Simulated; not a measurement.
# SnAs: what relativity and spin–orbit coupling change

```
CELL_PARAMETERS angstrom
0.00000 2.84050 2.84050
2.84050 0.00000 2.84050
2.84050 2.84050 0.00000
ATOMIC_POSITIONS crystal
Sn 0.00000 0.00000 0.00000
As 0.50000 0.50000 0.50000
```

Atom numbers follow the list: Sn1, As2.

The cell is COD entry 9008723, as deposited and not checked against the literature; nothing was relaxed. It differs from other determinations.

One fixed cell is solved with PBE by all-electron LAPW under different relativistic treatments. Pressure is positive in compression.

Settings: a Γ-centred 11×11×11 k mesh, Fermi–Dirac smearing of 0.05 eV, basis error target 0.5 meV/atom, no spin polarisation.

```
                 setting  P (GPa)  lowest level at Γ above −25 eV, from the valence-band top or, without a gap, the Fermi level (eV)
     scalar-relativistic     4.75                                                                                             -21.68
        non-relativistic        ?                                                                                             -23.26
with spin–orbit coupling     4.74                                                                                                  ?
```

Task: Give the missing entry: row "non-relativistic", column "P (GPa)".

Result: 5.13.

Task: What belongs in the row "with spin–orbit coupling", column "lowest level at Γ above −25 eV, from the valence-band top or, without a gap, the Fermi level (eV)"?

Result: -22.27.

Cost: 3 timed runs behind this (inputs of 2 atoms) needed 17 s to 2.3 min of wall time each, on one thread (processor not recorded). The program was a development build.
